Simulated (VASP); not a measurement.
# NiO2 (R-3m) in VASP: electric field gradients with PBE

Aim: the electric field gradients of NiO2 with PBE.

All numbers are computed with VASP 6.6.1; they aren't measurements. Logs are shortened: lines on timing, memory, paths and dates and some standing lists are left out, and cuts for length are marked.

## Step 1: Starting point

The structure is trigonal, space group R-3m (No. 166). The conventional cell has a = 2.804 Å, b = 2.804 Å, c = 20.923 Å, α = 90.00°, β = 90.00°, γ = 120.00°. Around Ni (site symmetry -3m) lie 6 O at 1.88 Å. Around O (site symmetry 3m) lie 3 Ni at 1.88 Å.

The cell comes from a database or a generator and needn't be the stable form of this composition.

## Step 2: Electric field gradients, PBE

INCAR

```
ALGO = Fast ; EDIFF = 1E-8
ENCUT = 520 ; GGA = PE
ISIF = 2 ; ISMEAR = -1
LASPH = T ; LCHARG = F
LEFG = T ; LREAL = F
LWAVE = F ; NBANDS = 18
NELM = 100 ; PREC = Accurate
SIGMA = 0.03
```

KPOINTS

```
k-points
0
Gamma
  11 11 11
```

POSCAR

```
NiO2
1.0
    1.4021288975      0.8095194964      6.9742947559
   -1.4021288975      0.8095194964      6.9742947559
    0.0000000000     -1.6190389928      6.9742947559
Ni O
1 2
Direct
    0.0000000000      0.0000000000      0.0000000000
    0.6212110000      0.6212110000      0.6212110000
    0.3787890000      0.3787890000      0.3787890000
```

Potentials or basis: VASP PAW PBE potentials, release 64 (Ni, O).

On the command line:

```
cat potpaw_PBE.64/Ni/POTCAR potpaw_PBE.64/O/POTCAR > POTCAR
mpirun -np 1 vasp_std > vasp.out
```

OUTCAR:

```text
EDIFF = 1E-8
   ENCUT = 520
   GGA = PE
   ISIF = 2
   ISMEAR = -1
   LASPH = T
   LREAL = F
   NELM = 100
   PREC = Accurate

 ion  position               nearest neighbor table
   1  0.000  0.000  0.000-   2 1.88   3 1.88   2 1.88   2 1.88   3 1.88   3 1.88
   2  0.621  0.621  0.621-   1 1.88   1 1.88   1 1.88
   3  0.379  0.379  0.379-   1 1.88   1 1.88   1 1.88

  LATTYP: Found a trigonal (rhomboedric) cell.
 ALAT       =     7.1597538088
 COS(alpha) =     0.9232974685

  Lattice vectors:

 A1 = (   1.4021288975,   0.8095194964,   6.9742947559)
 A2 = (  -1.4021288975,   0.8095194964,   6.9742947559)
 A3 = (   0.0000000000,  -1.6190389928,   6.9742947559)

Analysis of symmetry for initial positions (statically):
=====================================================================
 Subroutine PRICEL returns:
 Original cell was already a primitive cell.

 Routine SETGRP: Setting up the symmetry group for a
 trigonal (rhombohedral) supercell.

 Subroutine GETGRP returns: Found 12 space group operations
 (whereof 12 operations were pure point group operations)
 out of a pool of 12 trial point group operations.

The static configuration has the point symmetry D_3d.

Analysis of symmetry for dynamics (positions and initial velocities):
=====================================================================
 Subroutine PRICEL returns:
 Original cell was already a primitive cell.

 Routine SETGRP: Setting up the symmetry group for a
 trigonal (rhombohedral) supercell.

 Subroutine GETGRP returns: Found 12 space group operations
 (whereof 12 operations were pure point group operations)
 out of a pool of 12 trial point group operations.

The dynamic configuration has the point symmetry D_3d.

 Subroutine INISYM returns: Found 12 space group operations
 (whereof 12 operations are pure point group operations),
 and found     1 'primitive' translations

----------------------------------------------------------------------------------------

                                     Primitive cell

  volume of cell :      47.4971

  direct lattice vectors                    reciprocal lattice vectors
     1.402128897  0.809519496  6.974294756     0.356600596  0.205883450  0.047794558
    -1.402128897  0.809519496  6.974294756    -0.356600596  0.205883450  0.047794558
     0.000000000 -1.619038993  6.974294756     0.000000000 -0.411766900  0.047794558

  length of vectors
     7.159753809  7.159753809  7.159753809     0.414531422  0.414531422  0.414531422

  position of ions in fractional coordinates (direct lattice)
     0.000000000  0.000000000  0.000000000
     0.621211000  0.621211000  0.621211000
     0.378789000  0.378789000  0.378789000

  ion indices of the primitive-cell ions
   primitive index   ion index
                 1           1
                 2           2
                 3           3

----------------------------------------------------------------------------------------

 KPOINTS: k-points

Automatic generation of k-mesh.
 Grid dimensions read from file:
 generate k-points for:   11   11   11

 Generating k-lattice:

  Cartesian coordinates                     Fractional coordinates (reciprocal lattice)
     0.032418236  0.018716677  0.004344960     0.090909091  0.000000000 -0.000000000
    -0.032418236  0.018716677  0.004344960     0.000000000  0.090909091 -0.000000000
     0.000000000 -0.037433355  0.004344960    -0.000000000 -0.000000000  0.090909091

  Length of vectors
     0.037684675  0.037684675  0.037684675

  Shift w.r.t. Gamma in fractional coordinates (k-lattice)
     0.000000000  0.000000000  0.000000000

 Subroutine IBZKPT returns following result:
 ===========================================

 Found    146 irreducible k-points:

 Following reciprocal coordinates:
            Coordinates               Weight
  0.000000  0.000000  0.000000      1.000000
  0.090909 -0.000000 -0.000000      6.000000
  0.181818 -0.000000 -0.000000      6.000000
  0.272727 -0.000000 -0.000000      6.000000
  0.363636 -0.000000 -0.000000      6.000000
  0.454545  0.000000 -0.000000      6.000000
[... 16 lines left out ...]
 -0.272727  0.181818  0.000000     12.000000
 -0.181818  0.181818  0.000000      6.000000
 [... further k-points ...]
   k-points           NKPTS =    146   k-points in BZ     NKDIM =    146   number of bands    NBANDS=     18
   number of dos      NEDOS =    301   number of ions     NIONS =      3
   total plane-waves  NPLWV = 157464
   dimension x,y,z NGX =    54 NGY =   54 NGZ =   54
   dimension x,y,z NGXF=   108 NGYF=  108 NGZF=  108
   ions per type =               1   2
   NGX,Y,Z   is equivalent  to a cutoff of  12.54, 12.54, 12.54 a.u.
   NGXF,Y,Z  is equivalent  to a cutoff of  25.08, 25.08, 25.08 a.u.
 SYSTEM =  unknown system
   PREC   = accura    normal or accurate (medium, high low for compatibility)
   ISTART =      0    job   : 0-new  1-cont  2-samecut
   ICHARG =      2    charge: 1-file 2-atom 10-const
   ISPIN  =      1    spin polarized calculation?
   LNONCOLLINEAR =      F non collinear calculations
   LSORBIT =      F    spin-orbit coupling
   LASPH  =      T    aspherical Exc in radial PAW
   ENCUT  =  520.0 eV  38.22 Ry    6.18 a.u.  13.31 13.31 13.31*2*pi/ulx,y,z
   NELM   =    100;   NELMIN=  2; NELMDL= -5     # of ELM steps
   EDIFF  = 0.1E-07   stopping-criterion for ELM
   LREAL  =      F    real-space projection
   EDIFFG = 0.1E-06   stopping-criterion for IOM
   NSW    =      0    number of steps for IOM
   IBRION =     -1    ionic relax: 0-MD 1-quasi-New 2-CG
   NFREE  =      0    steps in history (QN), initial steepest desc. (CG)
   ISIF   =      2    stress and relaxation
   ISYM   =      2    0-nonsym 1-usesym 2-fastsym
   POTIM  = 0.5000    time-step for ionic-motion
   TEBEG  =    0.0;   TEEND  =   0.0 temperature during run
   PSTRESS=    0.0 pullay stress
   NELECT =      22.0000    total number of electrons
   NUPDOWN=      -1.0000    fix difference up-down
   EMIN   =  10.00;   EMAX   =-10.00  energy-range for DOS
   EFERMI =   0.00;   METHOD = LEGACY
   ISMEAR =    -1;   SIGMA  =   0.03  broadening in eV -4-tet -1-fermi 0-gaus
   EFERMI_NEDOS =   21; number of points for ismear=-14 and -15
   IALGO  =     68    algorithm
   IMIX   =      4    mixing-type and parameters
     AMIX     =   0.40;   BMIX     =  1.00
     AMIX_MAG =   1.60;   BMIX_MAG =  1.00
  volume/ion in A,a.u.               =      15.83       106.84
  Fermi-wavevector in a.u.,A,eV,Ry     =   1.266660  2.393641 21.829569  1.604428
  Thomas-Fermi vector in A             =   2.399849
   LORBIT       =      0    0 simple, 1 ext, 2 COOP (PROOUT), +10 PAW based schemes
   GGA     = PE    functional components
   LHFCALC =     F    Hartree Fock is set to
   AEXX    =    0.0000 exact exchange contribution
   IVDW    =     0    specifies the selected vdW correction
   LEPSILON=     F    determine dielectric tensor
   LRPA    =     F    only Hartree local field effects (RPA)
 non-spin polarized calculation
 RMM-DIIS sequential band-by-band and
  energy-cutoff  :      520.00
  volume of cell :       47.50
 maximum number of plane-waves:      1296
 NGX is ok and might be reduce to    54
   NGX = 27   NGY = 27   NGZ = 27

 number of electron      22.0000007 magnetization

 Free energy of the ion-electron system (eV)
  ---------------------------------------------------
  ext. energy  EPLUGINS =         0.00000000
  ---------------------------------------------------
  free energy    TOTEN  =       -17.46756586 eV

  energy without entropy =      -17.46756586  energy(sigma->0) =      -17.46756586

 E-fermi :  -0.4947     XC(G=0):  -7.9490

 val. band max:       -1.1572655517   @ k =  -0.4545   0.4545   0.3636
 cond. band min:       0.1400989773   @ k =   0.3636   0.3636   0.0909
 fundamental gap:      1.2973645290
 Fermi energy:        -0.4946875696

 k-point     1 :       0.0000    0.0000    0.0000
  band No.  band energies     occupation
      1     -20.3972      2.00000
      2     -18.1520      2.00000
      3      -6.3258      2.00000
      4      -6.3258      2.00000
      5      -6.2984      2.00000
      6      -3.0874      2.00000
[... 10 lines left out ...]
     17      12.5458      0.00000
     18      18.7162      0.00000
[... 466 lines left out ...]
      2     -18.2100      2.00000
      3      -6.4960      2.00000
      4      -6.1001      2.00000
      5      -5.4639      2.00000
      6      -4.7480      2.00000
[... 10 lines left out ...]
     17      14.8055      0.00000
     18      15.3224      0.00000

 [... further k-points ...]

------------------------ aborting loop because EDIFF is reached ----------------------------------------

  FORCE on cell =-STRESS in cart. coord.  units (eV):
  Direction    XX          YY          ZZ          XY          YZ          ZX
  --------------------------------------------------------------------------------------
  -------------------------------------------------------------------------------------
  Total        0.5650269      0.5650269      0.0051733      0.0000000      0.0000000      0.0000000
  in kB       19.0595613     19.0595613      0.1745062      0.0000000      0.0000000      0.0000000
  external PRESSURE =      12.7645429 kB  Pullay stress =       0.0000000 kB

 VOLUME and BASIS-vectors are now :
 -----------------------------------------------------------------------------
  energy-cutoff  :      520.00
  volume of cell :       47.50
      direct lattice vectors                 reciprocal lattice vectors
     1.402128897  0.809519496  6.974294756     0.356600596  0.205883450  0.047794558
    -1.402128897  0.809519496  6.974294756    -0.356600596  0.205883450  0.047794558
     0.000000000 -1.619038993  6.974294756     0.000000000 -0.411766900  0.047794558

 POSITION                                       TOTAL-FORCE (eV/Angst)
 -----------------------------------------------------------------------------------
      0.00000      0.00000      0.00000         0.000000      0.000000      0.000000
      0.00000      0.00000     12.99753        -0.000000     -0.000000     -0.041463
      0.00000      0.00000      7.92536        -0.000000     -0.000000      0.041463
 -----------------------------------------------------------------------------------
    total drift:                                0.000000     -0.000000      0.000000

  FREE ENERGIE OF THE ION-ELECTRON SYSTEM (eV)
  ---------------------------------------------------
  free  energy   TOTEN  =       -17.4675658612 eV

  energy  without entropy=      -17.4675658612  energy(sigma->0) =      -17.46756586

 Electric field gradients (V/A^2)
---------------------------------------------------------------------
 ion       V_xx      V_yy      V_zz      V_xy      V_xz      V_yz
---------------------------------------------------------------------
   1       3.846     3.846    -7.691     0.000     0.000    -0.000
   2      16.400    16.400   -32.800     0.000    -0.000     0.000
   3      16.400    16.400   -32.800    -0.000     0.000     0.000
---------------------------------------------------------------------

 Electric field gradients after diagonalization (V/A^2)
 (convention: |V_zz| > |V_xx| > |V_yy|)
----------------------------------------------------------------------
 ion       V_xx      V_yy      V_zz     asymmetry (V_yy - V_xx)/ V_zz
----------------------------------------------------------------------
   1       3.846     3.846    -7.691       0.000
   2      16.400    16.400   -32.800       0.000
   3      16.400    16.400   -32.800       0.000
----------------------------------------------------------------------

           NMR quadrupolar parameters

 Cq : quadrupolar parameter    Cq=e*Q*V_zz/h
 eta: asymmetry parameters     (V_yy - V_xx)/ V_zz
 Q  : nuclear electric quadrupole moment in mb (millibarn)
----------------------------------------------------------------------
 ion       Cq(MHz)       eta       Q (mb)
----------------------------------------------------------------------
   1      -0.019       0.000       1.000
   2      -0.079       0.000       1.000
   3      -0.079       0.000       1.000
----------------------------------------------------------------------
```

Wall time 23 min (1 thread of Intel Xeon Platinum 8259CL at 2.50GHz (Skylake/Cascade Lake), shared host); peak memory 0.47 GiB.

Results:

| Quantity | Value |
| --- | --- |
| Free energy | -17.4676 eV |
| Pressure | 1.3 GPa |
| Largest force | 0.041 eV/Å |
| Band gap on the k mesh | 1.30 eV, indirect (least direct gap 1.56 eV) |

Forces in eV/Å, atoms in the order of the input:
```
Ni   0.000  0.000  0.000
O    0.000  0.000 -0.041
O    0.000  0.000  0.041
```

Electric field gradients, principal values (V/Å²):
| atom | Vxx | Vyy | Vzz |
| --- | --- | --- | --- |
| 1 Ni | 3.846 | 3.846 | -7.691 |
| 2 O | 16.400 | 16.400 | -32.800 |
| 3 O | 16.400 | 16.400 | -32.800 |

Caveat: an odd mesh through Γ misses points on the zone boundary, where band edges often lie. Spin polarisation is off, so any magnetic state and its effect on volume and gap are missing.
